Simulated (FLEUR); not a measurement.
SnSb:

```
CELL_PARAMETERS angstrom
0.00000 3.06500 3.06500
3.06500 0.00000 3.06500
3.06500 3.06500 0.00000
ATOMIC_POSITIONS crystal
Sb 0.50000 0.50000 0.50000
Sn 0.00000 0.00000 0.00000
```

Measurements of this composition are mostly on another form, of space group No. 166.

```yaml
Program: FLEUR MaX-R8.1 (later development tree)
Task: single point
Functional: PBE
Potentials_or_basis: all-electron
Basis: FLAPW
Kmax: 3.8 1/bohr
k_mesh: 8 × 8 × 8
Occupations: fermi-dirac, width 0.05 eV
Spin: no spin polarisation
Gmax: 11.8 1/bohr
Muffin-tin_radii: Sb 2.6, Sn 2.6 bohr
lmax: Sb 11, Sn 11
Local_orbitals_a_species: Sb 6, Sn 5
Max_iterations: 60
Mixing_factor: 0.05
Mixer: Anderson
Mixer_history: 15
Density_convergence: 1e-05 me/bohr^3
```

On this cell: largest force zero by symmetry; band gap on the k mesh none (metal or under the smearing width).

The same run follows on a disturbed copy (atoms moved at random, drawn with an rms of 0.05 Å):

```
Sb Sn
1.0
     0.00000    3.06500    3.06500
     3.06500    0.00000    3.06500
     3.06500    3.06500    0.00000
Sb Sn
1 1
Direct
  0.49984 0.50288 0.50096
  0.99172 0.00698 0.00747
```

Task: What changes?

Result: The energy (extrapolated to zero smearing) moves by +0.6 meV/atom; largest force 0.072 eV/Å; band gap on the k mesh none (metal or under the smearing width).

Forces in eV/Å, atoms in the order of the input:
```
Sb   0.067 -0.010 -0.025
Sn  -0.067  0.010  0.025
```

Run times: of two timed runs behind this (PBE single point; inputs of 2 atoms), the shorter took 58 s of wall time and the longer 23 min, on one thread of Intel Xeon Platinum 8488C (Sapphire Rapids). Launch command: `inpgen -f crystal.txt -profile fastHighL; fleur_MPI`. The hosts were shared with other jobs.
